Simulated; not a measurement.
VS2 (P-3m1); compressed by 5 % along z at fixed volume; spin–orbit coupling, moments along [001].

```
V S
1.0
     3.35461    0.00000    0.00000
    -1.67730    2.90517    0.00000
     0.00000    0.00000    5.63642
V S
1 2
Cartesian
  0.0000 0.0000 0.0000
  1.6773 0.9684 4.2872
  0.0000 1.9368 1.3492
```

The geometry is a structure from the Materials Project, strained as stated, held fixed and not relaxed.

Functional, mesh and filling: PBE, 8×8×4 k mesh, Fermi–Dirac smearing of 0.05 eV. PAW means the program on its default frozen-core files. Site moments are integrated in spheres about the atoms. Start moments (μB): V1 -0.9.

The self-consistent cycle went as follows.

```tsv
iteration	Harris–Foulkes energy less the last (meV)	density residual (eV)	∫|m| (μB)
1	-504.037	2.3e+00	0.9501
2	-307.096	1.4e+00	0.9779
3	-3.180	1.5e-01	1.1116
4	6.079	5.8e-02	1.1707
5	8.252	1.1e-02	1.2091
6	5.398	9.3e-03	1.2231
7	-0.718	1.5e-02	1.2525
8	0.332	1.8e-03	1.2774
9	0.054	1.2e-04	1.2922
10	0.009	1.2e-05	1.2976
11	0.002	5.4e-07	1.2978
12	0.000	8.8e-08	1.2975
13	0.000	2.7e-09	1.2972
14	0.000	6.3e-11	1.2972
```

Site moments (μB): V1 (0.00, 0.00, -0.92); S2 (0.00, 0.00, 0.06); S3 (0.00, 0.00, 0.06). Cell moment 0.98 μB.

The runs typed with the search for lower states off end where their start leads. None of this fixes the real material's magnetic order: only patterns that fit the cell were computed, without spin fluctuations and on one mesh and smearing, with a functional that can overstate moments.

Timing: the run behind this (3 atoms in its input) took 5.5 s (wall time) on 2 threads of Intel Xeon 6975P-C (Granite Rapids), with a peak memory of 0.56 GiB. Launch command: `dft run input.yaml --threads 2 --pin off --max-ram 6144MiB --backend cpu --events-out ev --progress --plain --runs-dir out`. The host was shared, so the time is rough. The program was a development build.
